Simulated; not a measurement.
# NbN: stress in a strained cell

Aim: deform NbN (equal xy, yz and zx engineering shear strains of +1 %) and compute stress, forces and field gradients with LAPW, PAW and all-electron datasets made for the crystal.

Computed with an electronic-structure code (DFT PBEsol, scalar-relativistic, unless a step's input says otherwise).

### Step 1. The system as given

Symmetry: P6_3/mmc, No. 194, hexagonal system. Conventional cell: a = 2.967 Å, b = 2.967 Å, c = 5.538 Å, α = 90.00°, β = 90.00°, γ = 120.00°. Nb (site symmetry -6m2) has 6 N at 2.20 Å as nearest neighbours. N (site symmetry -3m) is surrounded by 6 Nb at 2.20 Å.

Coordinates:

```cif
data_structure
_symmetry_space_group_name_H-M 'P 1'
_symmetry_Int_Tables_number 1
_cell_length_a 2.9670
_cell_length_b 2.9670
_cell_length_c 5.5380
_cell_angle_alpha 90.000
_cell_angle_beta 90.000
_cell_angle_gamma 120.000
_cell_volume 42.22
loop_
_atom_site_label
_atom_site_type_symbol
_atom_site_fract_x
_atom_site_fract_y
_atom_site_fract_z
_atom_site_occupancy
Nb1 Nb 0.33333 0.66667 0.25000 1
Nb2 Nb 0.66667 0.33333 0.75000 1
N1 N 0.00000 0.00000 0.00000 1
N2 N 0.00000 0.00000 0.50000 1
```

Atoms are numbered in the order of the input: Nb1, Nb2, N3, N4.

### Step 2. The deformed structure

Space group P6_3/mmc before, P-1 after.

### Step 3. All-electron LAPW

Contents of input.yaml:

```yaml
crystal:
  lattice:
    - [2.9670011375, 0.0148350057, 0.0148350057]
    - [-1.470653077, 2.5620808553, 0.005429989]
    - [0.02769, 0.02769, 5.538]
  atoms:
    - { symbol: Nb, position: [0.3333333333, 0.6666666667, 0.25] }
    - { symbol: Nb, position: [0.6666666667, 0.3333333333, 0.75] }
    - { symbol: "N", position: [0.0, 0.0, 0.0] }
    - { symbol: "N", position: [0.0, 0.0, 0.5] }
kpoints:
  mp_grid: { grid: [14, 14, 7] }
  band_path:
    path:
      - [0.0, 0.0, 0.0]
      - [0.0, -0.5, 0.0]
      - [0.0, 0.0, 0.5]
      - [0.0, 0.0, 0.0]
      - [-0.5, 0.0, 0.0]
      - [-0.5, 0.5, -0.5]
      - [0.0, 0.0, 0.0]
      - [-0.5, 0.0, -0.5]
      - [-0.5, 0.5, 0.0]
    npoints: 5
scf:
  occupations: { method: fermi_dirac, width: 0.05 }
hamiltonian:
  xc: pbesol
  pseudopotentials: { kind: all_electron, lapw: { basis_error: 0.0005 } }
output:
  forces: true
  stress: true
  eigenvalues: true
```

Run with:

```bash
$ dft run input.yaml --threads 1 --pin off --max-ram 6144MiB --backend cpu --events-out ev --progress --plain --runs-dir out
```

### Step 4. Frozen-core PAW

Contents of input.yaml:

```yaml
crystal:
  lattice:
    - [2.9670011375, 0.0148350057, 0.0148350057]
    - [-1.470653077, 2.5620808553, 0.005429989]
    - [0.02769, 0.02769, 5.538]
  atoms:
    - { symbol: Nb, position: [0.3333333333, 0.6666666667, 0.25] }
    - { symbol: Nb, position: [0.6666666667, 0.3333333333, 0.75] }
    - { symbol: "N", position: [0.0, 0.0, 0.0] }
    - { symbol: "N", position: [0.0, 0.0, 0.5] }
kpoints:
  mp_grid: { grid: [14, 14, 7] }
scf:
  occupations: { method: fermi_dirac, width: 0.05 }
hamiltonian:
  xc: pbesol
  pseudopotentials: { kind: paw }
output:
  forces: true
  stress: true
  eigenvalues: true
  efg: { contact_densities: true }
```

### Step 5. Datasets made for this crystal

input.yaml, as its differences from that of step 4:

```diff
@@ -16,3 +16,3 @@
   xc: pbesol
-  pseudopotentials: { kind: paw }
+  pseudopotentials: { kind: all_electron, datasets: crystal }
 output:
```

(Steps that only read results are left out.)

**Question.** What will these runs give? Wanted: pressure; largest shear or deviatoric stress.

**Answer**, as computed:

```
                                 quantity                                              value
                                 pressure  LAPW -3.62, PAW -3.62, crystal datasets -3.62 GPa
largest shear or deviatoric stress (LAPW)                                           2.04 GPa
```

In words: The largest part of the stress beyond the pressure is 2.04 GPa in size; the atoms are carried along and not relaxed. No run of the undeformed cell stands beside it, so the pressure holds what the given cell had before the change. PAW: stress within 0.04 GPa of LAPW. Crystal datasets: stress within 0.01 GPa of LAPW.

Timing: 3 timed runs behind this (inputs of 4 atoms) needed 31 s to 9.4 min of wall time each, on one thread of Arm Neoverse V1. The hosts were shared with other jobs. The program was a development build.
